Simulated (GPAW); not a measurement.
Runs of GPAW 26.7.0 on ZnS (Wurtzite-2H). The structure is hexagonal, space group P6_3mc (No. 186). Conventional cell: a = 3.811 Å, b = 3.811 Å, c = 6.234 Å, α = 90.00°, β = 90.00°, γ = 120.00°. Zn (site symmetry 3m) is surrounded by 4 S at 2.31 to 2.40 Å. S (site symmetry 3m) is surrounded by 4 Zn at 2.31 to 2.40 Å. 

```csv
task,level,potentials or basis,cell,k mesh,smearing,maxiter,optimizer,fmax,max steps,band path,other keys,gap on the mesh (eV),pressure (GPa),V0 of scaled cells (Å³/atom),B0 (GPa),largest force (eV/Å)
relaxation of cell and atoms,PBEsol+D4,"PAW data sets generated in the run's folder for this functional, pw",relaxed,6 × 6 × 3,fermi-dirac 0.05 eV,150,BFGS,0.02 eV/Å,40,-,-,2.23,0.0,-,-,0.01
electron localisation function,r2SCAN,"GPAW PAW data sets (gpaw-data 1.2.1), pw",as given,8 × 8 × 5,fermi-dirac 0.05 eV,150,-,-,-,-,-,2.82,-0.4,-,-,0.31
band structure,vdW-DF2,"GPAW PAW data sets (gpaw-data 1.2.1), pw",as given,6 × 6 × 3,fermi-dirac 0.05 eV,150,-,-,-,"GMKGALHA,LM,KH",-,(a),-,-,-,0.36
single point,TB-mBJ,"GPAW PAW data sets for LDA (gpaw-data 1.2.1), pw",as given,6 × 6 × 3,fermi-dirac 0.05 eV,150,-,-,-,-,-,3.81,-,-,-,-
phonons,LDA,"the program's PAW data sets (release 1.2.1) made for this functional, pw",atoms relaxed,7 × 7 × 4,fermi-dirac 0.15 eV,50,-,-,-,-,"several, not listed",(c),-4.4,-,-,-
Wannier functions,r2SCAN,"GPAW PAW data sets (gpaw-data 1.2.1), pw",as given,8 × 8 × 5,fermi-dirac 0.05 eV,150,-,-,-,-,-,2.82,-0.4,-,-,0.31
equation of state,C09-vdW,"GPAW PAW data sets (gpaw-data 1.2.1), pw",as given,6 × 6 × 3,fermi-dirac 0.05 eV,150,-,-,-,-,-,-,-,(b),74,-
equation of state,vdW-DF-cx,"GPAW PAW data sets (gpaw-data 1.2.1), pw",as given,6 × 6 × 3,fermi-dirac 0.05 eV,150,-,-,-,-,-,-,-,19.93,72,-
```

Alike in all rows: no spin polarisation; cutoff (eV) 600.

Task: Estimate the missing entries.

Result: (a) 2.22; (b) 19.75; (c) 1.96.

Caveats: the PAW data sets were made with another functional, which shifts forces and pressure a little (some runs); the cell was scaled at fixed shape and fractional positions, which overstates the stiffness of a crystal with free parameters, most of all of layers and chains (some runs); the real-space grid changes only in steps as the cell moves (some runs); a model potential gives levels but no total energy (some runs); the cell is more than 3 GPa from zero pressure, which shifts response properties (some runs); the LO-TO splitting is left out (some runs).

Runs at the PBE level aren't shown here.

Timing: 8 timed runs behind this took 65 s to 11 min of wall time each (median 3.1 min), on one thread of various Arm Neoverse and Intel Xeon processors. For example: vdW-DF2 band structure (4 atoms), 65 s; C09-vdW equation of state (4 atoms), 1.9 min; TB-mBJ single point (4 atoms), 2.3 min; vdW-DF-cx equation of state (4 atoms), 3.9 min; PBEsol+D4 cell relaxation (4 atoms), 3.9 min; LDA phonon run, 11 min. Each time covers all that its run computed. The hosts were shared, so the times are rough.
